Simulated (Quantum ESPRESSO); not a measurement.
# SnAs under changes of volume

One of the cells (22.918 Å³/atom); the others are scaled copies at fixed shape and fractional positions:

```
Sn As
1.0
     0.00000    2.84050    2.84050
     2.84050    0.00000    2.84050
     2.84050    2.84050    0.00000
Sn As
1 1
Direct
  0.00000 0.00000 0.00000
  0.50000 0.50000 0.50000
```

* Program: Quantum ESPRESSO 7.5
* Functional: LDA
* Potentials or basis: GBRV 1.5 LDA
* Cutoff: 925 eV
* Density cutoff: 7401 eV
* k mesh: 8 × 8 × 8
* Occupations: fermi-dirac, width 0.05 eV
* Spin: no spin polarisation

| volume (Å³/atom) | energy over the lowest point (meV/atom) | pressure (GPa) |
| --- | --- | --- |
| 21.543 | 19.53 | 5.0 |
| 22.002 | 7.88 | 3.0 |
| 22.460 | 1.61 | 1.2 |
| 22.918 | 0.00 | -0.3 |
| 23.377 | 2.59 | -1.8 |
| 23.835 | ? | ? |
| 24.294 | 18.95 | -4.2 |

Task: What does the run at 23.835 Å³/atom give?

Result: Energy over the lowest point 9.00 meV/atom; pressure -3.0 GPa.

Worked out: A Birch-Murnaghan fit of order 3 (a polynomial in V^(-2/3)) to the other rows has its minimum at 22.86 Å³/atom with B0 = V·E''(V) = 75 GPa and B' = 4.3. It gives 9.06 meV/atom at 23.835 Å³/atom, against the run's 9.00, and -dE/dV = -2.9 GPa, against -3.0.

Energies are extrapolated to zero smearing.

Run times: 7 timed runs behind this (LDA single point; inputs of 2 atoms) took 18 to 29 s of wall time each (median 21 s), on 2 MPI ranks of Arm Neoverse V2. Launch command: `OMP_NUM_THREADS=1 mpirun -n 2 pw.x -nk 2 -in pw.in > pw.out`. The hosts were shared with other jobs, which can slow a run.
